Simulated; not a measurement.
# CrCuSe2 (R3m): equation of state

The task here is to estimate one member of a computed series from the others.

Computed with an electronic-structure code (DFT PBE, scalar-relativistic, plane waves, PAW, unless a step's input says otherwise).

Spin polarisation is switched off on purpose; where the compound carries moments, volume, stiffness and gap are then not the real material's.

## The system as given

It takes space group R3m (No. 160, trigonal). The conventional cell has a = 3.576 Å, b = 3.576 Å, c = 19.360 Å, α = 90.00°, β = 90.00°, γ = 120.00°. Around Cr (site symmetry 3m) lie 6 Se at 2.48 to 2.52 Å and 1 Cu at 2.75 Å. Cu (site symmetry 3m) has 4 Se at 2.32 to 2.44 Å as nearest neighbours. Se (site symmetry 3m) has 1 Cu at 2.32 Å and 3 Cr at 2.48 Å as nearest neighbours. Se (site symmetry 3m) has 3 Cu at 2.44 Å and 3 Cr at 2.52 Å as nearest neighbours.

Coordinates:

```xyz
4
Lattice="1.7879 1.0322 6.4533 -1.7879 1.0322 6.4533 0.0000 -2.0645 6.4533" Properties=species:S:1:pos:R:3 pbc="T T T"
Cr    0.0000    0.0000   -0.0082
Cu    0.0000    0.0000    2.7426
Se    0.0000    0.0000    5.0673
Se    0.0000    0.0000   14.3459
```

This cell comes from an earlier session at PBE: 17.865 Å³/atom at 0.00 GPa, on a 12×12×12 mesh.

Volume factors to run: 0.980, 1.020, 0.960, 1.040.

Set-up of the first run:

Contents of input.yaml:

```yaml
crystal:
  lattice:
    - [1.7759022415, 1.0253176372, 6.4099634275]
    - [-1.7759022415, 1.0253176372, 6.4099634275]
    - [0.0, -2.0506352744, 6.4099634275]
  atoms:
    - { symbol: Cr, position: [-0.0004236927, -0.0004236927, -0.0004236927] }
    - { symbol: Cu, position: [0.1416656957, 0.1416656957, 0.1416656957] }
    - { symbol: Se, position: [0.2617446416, 0.2617446416, 0.2617446416] }
    - { symbol: Se, position: [0.7410133554, 0.7410133554, 0.7410133554] }
basis:
  ecutwfc: 420
  ecutrho_ratio: 4
kpoints:
  mp_grid: { grid: [12, 12, 12] }
hamiltonian:
  xc: pbe
scf:
  occupations: { method: gaussian, width: 0.05 }
output:
  forces: true
  stress: true
  eigenvalues: true
relax:
  f_tol: 0.01
  max_steps: 40
  cell: { stress_tol: 0.1, fix: [volume] }
```

Started as:

```bash
dft run input.yaml --threads 1 --pin off --max-ram 2560MiB --backend cpu --events-out ev --progress --plain --runs-dir out
```

Among the steps run: Scaling the volume by 0.980; At 1.020 of the relaxed volume; Scaling the volume by 0.960; Scaling the volume by 1.040.

One of the session's tables, all rows but one given; the rest of the session is left out.

It belongs to the step «Energy and pressure against volume». 

| volume (Å³/atom) | energy (meV/atom) | pressure (GPa) |
| --- | --- | --- |
| 17.150 | 7.09 | 3.39 |
| 17.508 | ? | ? |
| 17.865 | 0.00 | 0.00 |
| 18.222 | 1.84 | -1.50 |
| 18.579 | 6.84 | -2.85 |

Q: Estimate the row for volume (Å³/atom) = 17.508 from the others.

Worked estimate for «energy (meV/atom)». A straight line through the neighbours (17.150, 7.09) and (17.865, 0.00) gives 7.09 + (0.00 − 7.09) × (17.508 − 17.150) / (17.865 − 17.150) = 3.54; a parabola fitted to 3 rows on both sides gives 1.74.

The run gave: energy (meV/atom): 1.64; pressure (GPa): 1.62. In «energy (meV/atom)» the line misses by +1.90 and the parabola by +0.10.

Run times: 5 of the runs behind this (inputs of 4 atoms) took 66 to 96 s of wall time each (median 76 s), on one thread of AMD EPYC 9R45 (Zen 5). The hosts were shared, and the program was a development build.
